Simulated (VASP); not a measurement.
# TiSi (Cmmm) in VASP: notebook

Runs on TiSi. Level: PBE. Tasks: single point.

All numbers are computed with VASP 6.6.1; they aren't measurements. Logs are shortened: lines on timing, memory, paths and dates and some standing lists are left out, and cuts for length are marked.

## (1) The crystal as given

It takes space group Cmmm (No. 65, orthorhombic). The conventional cell has a = 3.632 Å, b = 4.235 Å, c = 3.804 Å, α = 90.00°, β = 90.00°, γ = 90.00°. Ti (site symmetry mmm) is surrounded by 8 Si at 2.63 to 2.85 Å and 4 Ti at 2.79 Å. Si (site symmetry mmm) has 8 Ti at 2.63 to 2.85 Å and 4 Si at 2.79 Å as nearest neighbours.

The cell comes from a database or a generator and needn't be the stable form of this composition.

## (2) Single point, PBE

Input file INCAR:

```
ADDGRID = F ; ALGO = Normal
EDIFF = 1E-6 ; ENCUT = 460
GGA = PE ; ISIF = 2
ISMEAR = -1 ; LASPH = T
LCHARG = F ; LREAL = F
LWAVE = F ; NELM = 100
PREC = Accurate ; SIGMA = 0.4
```

Input file KPOINTS:

```
k-points
0
Gamma
  12 12 9
```

Input file POSCAR:

```
TiSi
1.0
    1.8161780000     -2.1176240000      0.0000000000
    1.8161780000      2.1176240000      0.0000000000
    0.0000000000      0.0000000000      3.8039340000
Ti Si
1 1
Direct
    0.5000000000      0.5000000000      0.0000000000
    0.0000000000      0.0000000000      0.5000000000
```

Potentials or basis: VASP PAW PBE potentials, release 64 (Ti_sv, Si).

Run with:

```sh
$ cat potpaw_PBE.64/Ti_sv/POTCAR potpaw_PBE.64/Si/POTCAR > POTCAR
$ mpirun -np 1 vasp_std > vasp.out
```

OUTCAR:

```text
EDIFF = 1E-6
   ENCUT = 460
   GGA = PE
   ISIF = 2
   ISMEAR = -1
   LASPH = T
   LREAL = F
   NELM = 100
   PREC = Accurate

 Found    215 irreducible k-points:

 Following reciprocal coordinates:
            Coordinates               Weight
  0.000000  0.000000  0.000000      1.000000
  0.083333 -0.000000  0.000000      4.000000
  0.166667 -0.000000  0.000000      4.000000
  0.250000 -0.000000  0.000000      4.000000
  0.333333 -0.000000  0.000000      4.000000
  0.416667  0.000000  0.000000      4.000000
   k-points           NKPTS =    215   k-points in BZ     NKDIM =    215   number of bands    NBANDS=     12
   number of dos      NEDOS =    301   number of ions     NIONS =      2
   total plane-waves  NPLWV =  11200
   dimension x,y,z NGX =    20 NGY =   20 NGZ =   28
   dimension x,y,z NGXF=    40 NGYF=   40 NGZF=   56
   ions per type =               1   1
   NGX,Y,Z   is equivalent  to a cutoff of  11.92, 11.92, 12.24 a.u.
   NGXF,Y,Z  is equivalent  to a cutoff of  23.84, 23.84, 24.47 a.u.
 SYSTEM =  unknown system
   PREC   = accura    normal or accurate (medium, high low for compatibility)
   ISTART =      0    job   : 0-new  1-cont  2-samecut
   ICHARG =      2    charge: 1-file 2-atom 10-const
   ISPIN  =      1    spin polarized calculation?
   LNONCOLLINEAR =      F non collinear calculations
   LSORBIT =      F    spin-orbit coupling
   LASPH  =      T    aspherical Exc in radial PAW
   ENCUT  =  460.0 eV  33.81 Ry    5.81 a.u.   4.88  4.88  6.65*2*pi/ulx,y,z
   NELM   =    100;   NELMIN=  2; NELMDL= -5     # of ELM steps
   EDIFF  = 0.1E-05   stopping-criterion for ELM
   LREAL  =      F    real-space projection
[... 7 lines left out ...]
   TEBEG  =    0.0;   TEEND  =   0.0 temperature during run
   PSTRESS=    0.0 pullay stress
   NELECT =      16.0000    total number of electrons
   NUPDOWN=      -1.0000    fix difference up-down
   EMIN   =  10.00;   EMAX   =-10.00  energy-range for DOS
   EFERMI =   0.00;   METHOD = LEGACY
   ISMEAR =    -1;   SIGMA  =   0.40  broadening in eV -4-tet -1-fermi 0-gaus
   EFERMI_NEDOS =   21; number of points for ismear=-14 and -15
   IALGO  =     38    algorithm
   IMIX   =      4    mixing-type and parameters
     AMIX     =   0.40;   BMIX     =  1.00
     AMIX_MAG =   1.60;   BMIX_MAG =  1.00
  volume/ion in A,a.u.               =      14.63        98.73
  Fermi-wavevector in a.u.,A,eV,Ry     =   1.338725  2.529824 24.384157  1.792185
  Thomas-Fermi vector in A             =   2.467173
   LORBIT       =      0    0 simple, 1 ext, 2 COOP (PROOUT), +10 PAW based schemes
   GGA     = PE    functional components
   LHFCALC =     F    Hartree Fock is set to
   AEXX    =    0.0000 exact exchange contribution
   IVDW    =     0    specifies the selected vdW correction
   LEPSILON=     F    determine dielectric tensor
   LRPA    =     F    only Hartree local field effects (RPA)
 non-spin polarized calculation
  energy-cutoff  :      460.00
  volume of cell :       29.26
 maximum number of plane-waves:       672
   NGX =  9   NGY =  9   NGZ = 13

 number of electron      16.0000007 magnetization

 Free energy of the ion-electron system (eV)
  ---------------------------------------------------
  ext. energy  EPLUGINS =         0.00000000
  ---------------------------------------------------
  free energy    TOTEN  =       -14.68055457 eV

  energy without entropy =      -13.90898349  energy(sigma->0) =      -14.29476903

 E-fermi :  10.1410     XC(G=0): -11.7282

 val. band max:       10.1401269049   @ k =  -0.4167   0.2500   0.3333
 cond. band min:      10.1610592299   @ k =   0.5000   0.2500   0.3333
 fundamental gap:      0.0209323250
 Fermi energy:        10.1409922348

 k-point     1 :       0.0000    0.0000    0.0000
  band No.  band energies     occupation
      1     -46.5134      2.00000
      2     -22.8908      2.00000
      3     -22.5303      2.00000
      4     -22.4316      2.00000
      5      -1.5940      2.00000
      6       7.7453      1.99500
      7       8.4526      1.97106
      8       9.0055      1.88947
      9      11.8402      0.02819
     10      12.5132      0.00530
     11      13.0522      0.00138
     12      15.2977      0.00001

 k-point     2 :       0.0833   -0.0000    0.0000
  band No.  band energies     occupation
      1     -46.5088      2.00000
      2     -22.8860      2.00000
      3     -22.5507      2.00000
      4     -22.4469      2.00000
      5      -1.4545      2.00000
      6       7.8559      1.99341
      7       8.3582      1.97707
      8       9.0020      1.89037
      9      11.9669      0.02061
     10      12.5378      0.00499
     11      12.8838      0.00210
     12      14.4879      0.00004

 k-point     3 :       0.1667   -0.0000    0.0000
  band No.  band energies     occupation
      1     -46.4961      2.00000
      2     -22.8730      2.00000
      3     -22.6344      2.00000
      4     -22.4600      2.00000
      5      -1.0410      2.00000
      6       8.1126      1.98752
      7       8.1186      1.98734
      8       8.8476      1.92414
      9      12.2343      0.01062
     10      12.5314      0.00506
     11      12.6971      0.00335
     12      13.0771      0.00130

 k-point     4 :       0.2500   -0.0000    0.0000
  band No.  band energies     occupation
      1     -46.4786      2.00000
      2     -22.8551      2.00000
      3     -22.7671      2.00000
      4     -22.4576      2.00000
      5      -0.3677      2.00000
      6       7.7621      1.99479
      7       7.8222      1.99395
      8       8.7352      1.94220
      9      12.1779      0.01221
     10      12.3800      0.00739
     11      12.5296      0.00509
     12      13.2023      0.00095

 k-point     5 :       0.3333   -0.0000    0.0000
  band No.  band energies     occupation
      1     -46.4610      2.00000
      2     -22.9020      2.00000
      3     -22.8371      2.00000
      4     -22.4506      2.00000
      5       0.5420      2.00000
      6       6.3675      1.99984
      7       7.5499      1.99693
      8       9.0380      1.88066
      9      11.8937      0.02470
     10      12.4483      0.00623
     11      12.9742      0.00168
     12      13.9580      0.00014

 k-point     6 :       0.4167    0.0000    0.0000
  band No.  band energies     occupation
      1     -46.4482      2.00000
      2     -23.0002      2.00000
      3     -22.8239      2.00000
      4     -22.4445      2.00000
      5       1.6362      2.00000
      6       4.8275      2.00000
      7       7.3619      1.99808
      8       9.2481      1.80622
      9      11.8109      0.03029
     10      12.4938      0.00556
     11      13.7640      0.00023
     12      14.8226      0.00002

 [... further k-points ...]
[... 5 lines left out ...]
  --------------------------------------------------------------------------------------
  -------------------------------------------------------------------------------------
  Total        0.5494019      0.3456131      0.2549648      0.0000000      0.0000000      0.0000000
  in kB       30.0836493     18.9247658     13.9611320      0.0000000      0.0000000      0.0000000
  external PRESSURE =      20.9898490 kB  Pullay stress =       0.0000000 kB

 VOLUME and BASIS-vectors are now :
 -----------------------------------------------------------------------------
  energy-cutoff  :      460.00
  volume of cell :       29.26
      direct lattice vectors                 reciprocal lattice vectors
     1.816178000 -2.117624000  0.000000000     0.275303412 -0.236113682  0.000000000
     1.816178000  2.117624000  0.000000000     0.275303412  0.236113682  0.000000000
     0.000000000  0.000000000  3.803934000     0.000000000  0.000000000  0.262885739

 POSITION                                       TOTAL-FORCE (eV/Angst)
 -----------------------------------------------------------------------------------
      1.81618      0.00000      0.00000         0.000000      0.000000      0.000000
      0.00000      0.00000      1.90197         0.000000     -0.000000      0.000000
 -----------------------------------------------------------------------------------
    total drift:                                0.000000      0.000000     -0.000000

  FREE ENERGIE OF THE ION-ELECTRON SYSTEM (eV)
  ---------------------------------------------------
  free  energy   TOTEN  =       -14.6805545736 eV

  energy  without entropy=      -13.9089834874  energy(sigma->0) =      -14.29476903
```

OSZICAR:

```text
N       E                     dE             d eps       ncg     rms          rms(c)
DAV:   1     0.105225606032E+03    0.10523E+03   -0.80805E+03  5160   0.137E+03
DAV:   2    -0.555246565861E+01   -0.11078E+03   -0.10718E+03  5260   0.341E+02
DAV:   3    -0.157740078473E+02   -0.10222E+02   -0.99592E+01  9660   0.879E+01
DAV:   4    -0.161978215119E+02   -0.42381E+00   -0.42147E+00  6292   0.161E+01
DAV:   5    -0.162133912658E+02   -0.15570E-01   -0.15564E-01  7636   0.287E+00    0.112E+01
DAV:   6    -0.148833440883E+02    0.13300E+01   -0.10345E+01  6508   0.375E+01    0.395E+00
DAV:   7    -0.146923429513E+02    0.19100E+00   -0.12941E+00  6176   0.130E+01    0.272E+00
DAV:   8    -0.146827008571E+02    0.96421E-02   -0.16429E-01  5788   0.449E+00    0.686E-01
DAV:   9    -0.146799520962E+02    0.27488E-02   -0.20861E-02  6044   0.194E+00    0.301E-01
DAV:  10    -0.146805742475E+02   -0.62215E-03   -0.18606E-03  6964   0.467E-01    0.626E-02
DAV:  11    -0.146805556857E+02    0.18562E-04   -0.21008E-04  6084   0.131E-01    0.578E-02
DAV:  12    -0.146805551389E+02    0.54680E-06   -0.25677E-05  6428   0.558E-02    0.135E-02
DAV:  13    -0.146805545736E+02    0.56534E-06   -0.16268E-06  3944   0.142E-02
   1 F= -.14680555E+02 E0= -.14294769E+02  d E =-.771571E+00
```

stdout:

```text
POSCAR found type information on POSCAR TiSi
 POSCAR found :  2 types and       2 ions
 scaLAPACK will be used
 LDA part: xc-table for (Slater+PW92), standard interpolation
 POSCAR, INCAR and KPOINTS ok, starting setup
 FFT: planning ... GRIDC
 FFT: planning ... GRID_SOFT
 FFT: planning ... GRID
 WAVECAR not read
 entering main loop
```

Wall time 20 s (1 thread of Intel Xeon 6975P-C (Granite Rapids), shared host); peak memory 0.18 GiB.

The run converged, but some of its settings lie outside the range that counts as converged, so its numbers aren't taken as properties of the crystal.

Results:

| Quantity | Value |
| --- | --- |
| Free energy | -14.6806 eV |
| Pressure | 2.1 GPa |
| Band gap on the k mesh | none (metal or under the smearing width) |

## (3) Single point, PBE

INCAR is that of step 2.

KPOINTS is that of step 2.

Input file POSCAR:

```
TiSi
1.0
    1.8161780000     -2.1176240000      0.0000000000
    1.8161780000      2.1176240000      0.0000000000
    0.0000000000      0.0000000000      3.8039340000
Ti Si
1 1
Direct
    0.4834930000      0.4984350000      0.0139910000
   -0.0019200000      0.0131110000      0.5008130000
```

Potentials or basis: VASP PAW PBE potentials, release 64 (Ti_sv, Si).

Run with:

```sh
$ cat potpaw_PBE.64/Ti_sv/POTCAR potpaw_PBE.64/Si/POTCAR > POTCAR
$ mpirun -np 1 vasp_std > vasp.out
```

OUTCAR:

```text
EDIFF = 1E-6
   ENCUT = 460
   GGA = PE
   ISIF = 2
   ISMEAR = -1
   LASPH = T
   LREAL = F
   NELM = 100
   PREC = Accurate

 Found    650 irreducible k-points:

 Following reciprocal coordinates:
            Coordinates               Weight
  0.000000  0.000000  0.000000      1.000000
  0.083333 -0.000000  0.000000      2.000000
 -0.000000  0.083333  0.000000      2.000000
  0.166667 -0.000000  0.000000      2.000000
 -0.000000  0.166667  0.000000      2.000000
[... 156 lines left out ...]
      6       7.6892      1.99562
      7       7.8914      1.99275
      8       8.7307      1.94240
      9      12.1635      0.01256
     10      12.3760      0.00740
     11      12.5144      0.00524
     12      13.2338      0.00087

 [... further k-points ...]
[... 5 lines left out ...]
  --------------------------------------------------------------------------------------
  -------------------------------------------------------------------------------------
  Total        0.6229436      0.3578912      0.3433987     -0.0002255     -0.0001731     -0.0803777
  in kB       34.1105779     19.5970800     18.8035108     -0.0123471     -0.0094781     -4.4012499
  external PRESSURE =      24.1703896 kB  Pullay stress =       0.0000000 kB

 VOLUME and BASIS-vectors are now :
 -----------------------------------------------------------------------------
  energy-cutoff  :      460.00
  volume of cell :       29.26
      direct lattice vectors                 reciprocal lattice vectors
     1.816178000 -2.117624000  0.000000000     0.275303412 -0.236113682  0.000000000
     1.816178000  2.117624000  0.000000000     0.275303412  0.236113682  0.000000000
     0.000000000  0.000000000  3.803934000     0.000000000  0.000000000  0.262885739

 POSITION                                       TOTAL-FORCE (eV/Angst)
 -----------------------------------------------------------------------------------
      1.78336      0.03164      0.05322         0.335332      0.000226     -0.432616
      1.83650     -2.08579      1.90506        -0.335332     -0.000226      0.432616
 -----------------------------------------------------------------------------------
    total drift:                                0.000021      0.000039      0.000523

  FREE ENERGIE OF THE ION-ELECTRON SYSTEM (eV)
  ---------------------------------------------------
  free  energy   TOTEN  =       -14.6608907618 eV

  energy  without entropy=      -13.8896280467  energy(sigma->0) =      -14.27525940
```

stdout:

```text
POSCAR found type information on POSCAR TiSi
 POSCAR found :  2 types and       2 ions
 scaLAPACK will be used
 LDA part: xc-table for (Slater+PW92), standard interpolation
 POSCAR, INCAR and KPOINTS ok, starting setup
 FFT: planning ... GRIDC
 FFT: planning ... GRID_SOFT
 FFT: planning ... GRID
 WAVECAR not read
 entering main loop
```

Run time: 54 s. Hardware: 1 thread of Intel Xeon 6975P-C (Granite Rapids), shared host; peak memory 0.31 GiB.

These settings aren't checked as converged: the numbers below hold their error.

What came out:

- Free energy: -14.6609 eV
- Pressure: 2.4 GPa
- Largest force: 0.547 eV/Å
- Band gap on the k mesh: none (metal or under the smearing width)

## (4) Single point, PBE

INCAR: that of step 3 with these lines changed.

```diff
@@ -6,2 +6,2 @@
 LWAVE = F ; NELM = 100
-PREC = Accurate ; SIGMA = 0.4
+PREC = Accurate ; SIGMA = 0.2
```

KPOINTS is that of step 3.

Input file POSCAR:

```
TiSi
1.0
    1.8161780000     -2.1176240000      0.0000000000
    1.8161780000      2.1176240000      0.0000000000
    0.0000000000      0.0000000000      3.8039340000
Ti Si
1 1
Direct
    0.5000000000      0.5000000000      0.0000000000
    0.0000000000      0.0000000000      0.5000000000
```

Run with:

```sh
$ cat potpaw_PBE.64/Ti_sv/POTCAR potpaw_PBE.64/Si/POTCAR > POTCAR
$ mpirun -np 1 vasp_std > vasp.out
```

Run time: 20 s. Hardware: 1 thread of Intel Xeon 6975P-C (Granite Rapids), shared host; peak memory 0.19 GiB.

These settings aren't checked as converged: the numbers below hold their error.

What came out:

| Property | Result |
| --- | --- |
| Free energy | -14.4006 eV |
| Pressure | 0.3 GPa |
| Band gap on the k mesh | none (metal or under the smearing width) |

## (5) Single point, PBE

INCAR is that of step 4.

KPOINTS is that of step 4.

Input file POSCAR:

```
TiSi
1.0
    1.8161780000     -2.1176240000      0.0000000000
    1.8161780000      2.1176240000      0.0000000000
    0.0000000000      0.0000000000      3.8039340000
Ti Si
1 1
Direct
    0.4834930000      0.4984350000      0.0139910000
   -0.0019200000      0.0131110000      0.5008130000
```

Run with:

```sh
$ cat potpaw_PBE.64/Ti_sv/POTCAR potpaw_PBE.64/Si/POTCAR > POTCAR
$ mpirun -np 1 vasp_std > vasp.out
```

It took 57 s on 1 thread of Intel Xeon 6975P-C (Granite Rapids), shared host; peak memory 0.31 GiB.

These settings aren't checked as converged: the numbers below hold their error.

Results:

```
Free energy            : -14.3813 eV
Pressure               : 0.6 GPa
Largest force          : 0.536 eV/Å
Band gap on the k mesh : none (metal or under the smearing width)
```

## (6) Single point, PBE

INCAR: that of step 5 with these lines changed.

```diff
@@ -6,2 +6,2 @@
 LWAVE = F ; NELM = 100
-PREC = Accurate ; SIGMA = 0.2
+PREC = Accurate ; SIGMA = 0.1
```

KPOINTS is that of step 5.

Input file POSCAR:

```
TiSi
1.0
    1.8161780000     -2.1176240000      0.0000000000
    1.8161780000      2.1176240000      0.0000000000
    0.0000000000      0.0000000000      3.8039340000
Ti Si
1 1
Direct
    0.5000000000      0.5000000000      0.0000000000
    0.0000000000      0.0000000000      0.5000000000
```

Potentials or basis: VASP PAW PBE potentials, release 64 (Ti_sv, Si).

Run with:

```sh
$ cat potpaw_PBE.64/Ti_sv/POTCAR potpaw_PBE.64/Si/POTCAR > POTCAR
$ mpirun -np 1 vasp_std > vasp.out
```

OUTCAR:

```text
EDIFF = 1E-6
   ENCUT = 460
   GGA = PE
   ISIF = 2
   ISMEAR = -1
   LASPH = T
   LREAL = F
   NELM = 100
   PREC = Accurate

 Found    215 irreducible k-points:

 Following reciprocal coordinates:
            Coordinates               Weight
  0.000000  0.000000  0.000000      1.000000
  0.083333 -0.000000  0.000000      4.000000
  0.166667 -0.000000  0.000000      4.000000
  0.250000 -0.000000  0.000000      4.000000
  0.333333 -0.000000  0.000000      4.000000
[... 156 lines left out ...]
      6       4.8169      2.00000
      7       7.3427      2.00000
      8       9.2233      1.99977
      9      11.7919      0.00000
     10      12.4345      0.00000
     11      13.7353      0.00000
     12      14.7997      0.00000

 [... further k-points ...]
[... 5 lines left out ...]
  --------------------------------------------------------------------------------------
  -------------------------------------------------------------------------------------
  Total        0.0258414     -0.0882116      0.0123021      0.0000000      0.0000000      0.0000000
  in kB        1.4149995     -4.8302132      0.6736278      0.0000000      0.0000000      0.0000000
  external PRESSURE =      -0.9138619 kB  Pullay stress =       0.0000000 kB

 VOLUME and BASIS-vectors are now :
 -----------------------------------------------------------------------------
  energy-cutoff  :      460.00
  volume of cell :       29.26
      direct lattice vectors                 reciprocal lattice vectors
     1.816178000 -2.117624000  0.000000000     0.275303412 -0.236113682  0.000000000
     1.816178000  2.117624000  0.000000000     0.275303412  0.236113682  0.000000000
     0.000000000  0.000000000  3.803934000     0.000000000  0.000000000  0.262885739

 POSITION                                       TOTAL-FORCE (eV/Angst)
 -----------------------------------------------------------------------------------
      1.81618      0.00000      0.00000         0.000000     -0.000000      0.000000
      0.00000      0.00000      1.90197        -0.000000      0.000000      0.000000
 -----------------------------------------------------------------------------------
    total drift:                                0.000000      0.000000     -0.000000

  FREE ENERGIE OF THE ION-ELECTRON SYSTEM (eV)
  ---------------------------------------------------
  free  energy   TOTEN  =       -14.3380244954 eV

  energy  without entropy=      -14.2989813634  energy(sigma->0) =      -14.31850293
```

stdout:

```text
POSCAR found type information on POSCAR TiSi
 POSCAR found :  2 types and       2 ions
 scaLAPACK will be used
 LDA part: xc-table for (Slater+PW92), standard interpolation
 POSCAR, INCAR and KPOINTS ok, starting setup
 FFT: planning ... GRIDC
 FFT: planning ... GRID_SOFT
 FFT: planning ... GRID
 WAVECAR not read
 entering main loop
```

Wall time 20 s (1 thread of Intel Xeon 6975P-C (Granite Rapids), shared host); peak memory 0.18 GiB.

The run converged, but some of its settings lie outside the range that counts as converged, so its numbers aren't taken as properties of the crystal.

Results:

* Free energy: -14.3380 eV
* Pressure: -0.1 GPa
* Band gap on the k mesh: none (metal or under the smearing width)

## (7) The reference run

An earlier run on the cell as given: functional PBEsol; potentials or basis VASP PAW PBE potentials, release 64 (Ti_sv, Si); cutoff 520 eV; k mesh 10 × 10 × 7; occupations fermi-dirac, width 0.05 eV; no spin polarisation.

- Pressure: -4.3 GPa
- Band gap on the k mesh: none (metal or under the smearing width)
